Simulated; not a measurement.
# Property card for HfTeS

All numbers below come from DFT r2SCAN, scalar-relativistic, plane waves, PAW.

Settings: cutoff 500 eV, Γ-centred mesh 12×12×6 on the computed 3-atom cell, Gaussian smearing of 0.01 eV; no spin polarisation.

The structure is relaxed at this level of theory with its symmetry kept. Whether it is the stable form of this composition wasn't checked.

```cif
data_structure
_symmetry_space_group_name_H-M 'P3m1'
_symmetry_Int_Tables_number 156
_cell_length_a 3.8212
_cell_length_b 3.8212
_cell_length_c 6.6358
_cell_angle_alpha 90.000
_cell_angle_beta 90.000
_cell_angle_gamma 120.000
_cell_volume 83.91
loop_
_atom_site_label
_atom_site_type_symbol
_atom_site_symmetry_multiplicity
_atom_site_Wyckoff_symbol
_atom_site_fract_x
_atom_site_fract_y
_atom_site_fract_z
_atom_site_occupancy
Hf1 Hf 1 b 0.33333 0.66667 0.02949 1
Te1 Te 1 a 0.00000 0.00000 0.74820 1
S1 S 1 c 0.66667 0.33333 0.22231 1
```

Formation energy from the elements' standard states (uncorrected)?

-1.379 eV/atom.

Generalised Kohn–Sham band gap?

0.17 eV, indirect from Γ to L.

Löwdin character of the top 1 eV of the valence band?

Te 5p 56 %, Hf 5d 29 %, S 3p 12 %.

Löwdin character of the lowest 1 eV of the conduction band?

Hf 5d 75 %, S 3p 9 %, Te 5p 9 %.

Electron masses at the edge by Cartesian direction of the standard setting (m_e; degenerate bands sorted by energy; no spin-orbit coupling)?

x: 0.22; y: 3.8; z: 1.9.

Hole masses at the edge by Cartesian direction of the standard setting (m_e; degenerate bands sorted by energy; no spin-orbit coupling)?

x: 0.20, 0.095; y: 0.20, 0.095; z: 4.0, 4.0.

Bader charges (e)?

Hf (1 in the cell) 2.03, Te (1 in the cell) -0.85, S (1 in the cell) -1.18.

Spin-orbit coupling is left out, which matters for the bands of heavy elements.

Run times: 6 of the runs behind this (inputs of 2 to 32 atoms) took 20 s to 6 min of wall time each (median 71 s), on 1 to 10 threads of Intel Xeon Platinum 8259CL (Skylake/Cascade Lake), where recorded. For example: r2SCAN single point, 6 min on one thread. Some hosts were shared, and the program was a development build.
